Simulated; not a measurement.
**Energy, volume and coordination in BPd3**

Method: DFT PBE, scalar-relativistic, plane waves, PAW. All cells share a 420 eV cutoff and Γ-centred k meshes spaced at most about 0.3 Å⁻¹ (about 0.25 or finer for metals, 2π included). No spin polarisation.

These are static total energies at zero pressure. Rows are sorted by volume; energies count from the lowest form computed. Coordination counts Pd atoms around B (those within 1.25 times the shortest such distance or 1.15 times the sum of covalent radii; a plus sign parts nearer from farther groups; the shortest distance is added where it is long for a bond). The table shows 5 of 6 forms computed.

| row | form | source | atoms | coordination | V (Å³/atom) | gap on mesh (eV) | ΔE (meV/atom) |
| --- | --- | --- | --- | --- | --- | --- | --- |
| 1 | Pnma | COD | 16 | B 6 | 13.0 | 0 | 0 |
| 2 | BiF3 (D0_3) type, Fm-3m | invented | 4 | B 8+6 | 13.4 | 0 | ? |
| 3 | Cu3Au (L1_2) type, Pm-3m | invented | 4 | B 12 from 2.7 Å | 13.4 | 0 | 687 |
| 4 | P4/mmm | invented | 4 | B 8+4 | 13.5 | 0 | 715 |
| 5 | P6/mmm | invented | 4 | B 2+6 | 15.8 | 0 | 628 |

The cell of row 2:

Space group Fm-3m (No. 225). a = 5.983 Å, b = 5.983 Å, c = 5.983 Å, α = 90.00°, β = 90.00°, γ = 90.00°
```csv
atom,site,symmetry,x,y,z
B,4a,m-3m,0.0000,0.0000,0.0000
Pd,8c,-43m,0.2500,0.2500,0.7500
Pd,4b,m-3m,0.5000,0.0000,0.0000
```

Q: Estimate the missing energy, and say where the row ranks.

A: 0.68 eV/atom, which puts it above row 5 and below row 3. Counting Pd atoms around B, row 2 has B 8+6 and the lowest form (row 1) has B 6.

The lowest form is a structure that the Crystallography Open Database (COD) lists.

For metals, differences of a few meV/atom aren't resolved. Cells relaxed within their symmetry can be saddle points. Some structure types and database cells were kept out of the candidates from the start, so a known form may be missing.
